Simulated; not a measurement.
Starting structure of a cell relaxation (symmetry kept):

```
CELL_PARAMETERS angstrom
3.68000 0.00000 0.00000
0.00000 3.68000 0.00000
0.00000 0.00000 3.68000
ATOMIC_POSITIONS crystal
Y 0.50000 0.50000 0.50000
Hg 0.00000 0.00000 0.00000
```

The calculation used DFT PBE, scalar-relativistic, plane waves, PAW.

Cutoff 420 eV; k points 12×12×12 on the computed 2-atom cell (Γ-centred); Gaussian smearing, width 0.10 eV; no spin polarisation.

Q: What does it relax to?

A: The volume goes up by 0.98 Å³/atom to 25.89 Å³/atom, and the energy falls by 8.0 meV/atom. Final structure:
```xyz
2
Lattice="3.7274 0.0000 0.0000 0.0000 3.7274 0.0000 0.0000 0.0000 3.7274" Properties=species:S:1:pos:R:3 pbc="T T T"
Y     1.8637    1.8637    1.8637
Hg    0.0000    0.0000    0.0000
```

Course of the relaxation (steps run on the plane waves of an earlier cell, and the basis is chosen afresh near the end, so energy and pressure can step there; trial steps that raised the energy were taken back; energies are free energies):

```tsv
step	E − E_final (meV/atom)	P (GPa)	V (Å³/atom)
1	8.0	2.74	24.92
2	3.2	-1.47	26.51
3	0.2	-0.10	25.93
4	0.2	0.00	25.89
5	0.0	-0.01	25.89
```

Spin–orbit coupling is left out, which can shift energies with elements as heavy as these.

Cost: 1 run of about 0.16 core-minutes, on AMD EPYC 9R45 (Zen 5) (shared hosts).